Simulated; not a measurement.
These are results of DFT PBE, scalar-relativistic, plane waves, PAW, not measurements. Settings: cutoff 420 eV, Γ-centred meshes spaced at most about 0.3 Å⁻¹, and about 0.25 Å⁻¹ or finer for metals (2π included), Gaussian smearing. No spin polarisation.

All energies are static (0 K, no zero-point motion).

**Question.** Which of these relaxed structures of MoPt2 is the lowest in energy?
A.

```
CELL_PARAMETERS angstrom
3.84825 0.00000 0.00000
0.00000 3.84825 0.00000
0.00000 0.00000 6.63438
ATOMIC_POSITIONS crystal
Mo 0.00000 0.50000 0.69215
Mo 0.50000 0.00000 0.30785
Pt 0.00000 0.00000 0.00000
Pt 0.50000 0.50000 0.00000
Pt 0.00000 0.50000 0.31535
Pt 0.50000 0.00000 0.68465
```

B.

```
CELL_PARAMETERS angstrom
-1.36039 2.32277 3.81887
1.36039 -2.32277 3.81887
1.36039 2.32277 -3.81887
ATOMIC_POSITIONS crystal
Mo 0.00000 0.00000 0.00000
Pt 0.68469 0.18469 0.50000
Pt 0.31531 0.81531 0.50000
```

**Answer.** B. The other, A, lies 50 meV/atom higher. Forms: B Immm; A Cu2Sb type, P4/nmm. Counting all near atoms (those within 1.25 times the shortest distance at each site; a slash parts the counts of unlike sites): B has Mo 10, Pt 11; A has Mo 9, Pt 9/12. Both come from invented guesses. The lowest form computed isn't among them: it has Mo and Pt ordered on fcc sites, space group Immm (No. 71), 15.4 Å³/atom, is reached from a cell as deposited in COD and lies 273 meV/atom below the best shown.

Spin–orbit coupling, which can matter for Pt, is left out. Cells relaxed within their symmetry can be saddle points. Some structure types and database cells were kept out of the candidates from the start, so a known form may be missing.
